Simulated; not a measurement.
SiO2:

```
Si O
1.0
    -2.47729    2.47729    3.65567
     2.47729   -2.47729    3.65567
     2.47729    2.47729   -3.65567
Si O
2 4
Direct
  0.75000 0.25000 0.50000
  0.00000 0.00000 0.00000
  0.87500 0.02821 0.65321
  0.77821 0.12500 0.15321
  0.97179 0.62500 0.84679
  0.37500 0.22179 0.34679
```

The cell comes from a database or a generator and needn't be the stable form of this composition.

- Program: an electronic-structure code
- Task: relaxation of cell and atoms
- Functional: revPBE
- Potentials or basis: built-in PAW
- Cutoff: 420 eV (not typed: the program's choice for these potentials)
- k mesh: 8 × 8 × 8
- Occupations: fermi-dirac, width 0.05 eV
- Spin: no spin polarisation

At the start: volume 14.96 Å³/atom.

Q: How do energy, volume and symmetry change on relaxing?

A: It ends after 10 steps and the volume is 15.91 Å³/atom (+6.4 %); space group I-42d (No. 122, to 0.05 Å).

Step by step:
```csv
step,energy change (eV),largest force (eV/Å),volume (Å³)
1,0.0000,0.3788,89.74
2,-0.0461,0.1827,91.60
3,-0.0599,0.0096,93.67
4,-0.0596,0.0174,93.81
5,-0.0590,0.0057,94.17
6,-0.0588,0.0024,94.26
7,-0.0762,0.0024,94.26
8,-0.0749,0.0016,95.13
9,-0.0741,0.0005,95.44
10,-0.0774,0.0006,95.44
```

Final structure:
```
CELL_PARAMETERS angstrom
-2.53708 2.53708 3.70678
2.53708 -2.53708 3.70678
2.53708 2.53708 -3.70678
ATOMIC_POSITIONS crystal
Si 0.75000 0.25000 0.50000
Si 0.00000 0.00000 0.00000
O 0.87500 0.03797 0.66297
O 0.78797 0.12500 0.16297
O 0.96203 0.62500 0.83703
O 0.37500 0.21203 0.33703
```

Caveat: the plane-wave basis is chosen anew once the cell has moved, so the energies of steps on either side of that aren't comparable; the pressure holds a Pulay correction of +0.4 GPa for the finite cutoff; the PAW data sets come from PBE, with cores solved anew for the run's functional, which leaves a small shift of forces and pressure.

Cost: a run of the revPBE cell relaxation behind this (6 atoms in its input) needed 70 s of wall time on 2 threads of Arm Neoverse V1, with a peak memory of 0.4 GiB. Command: `dft run input.yaml --threads 2 --pin off --max-ram 5632MiB --backend cpu --events-out ev --progress --plain --runs-dir out`. The host was shared, and the program was a development build.
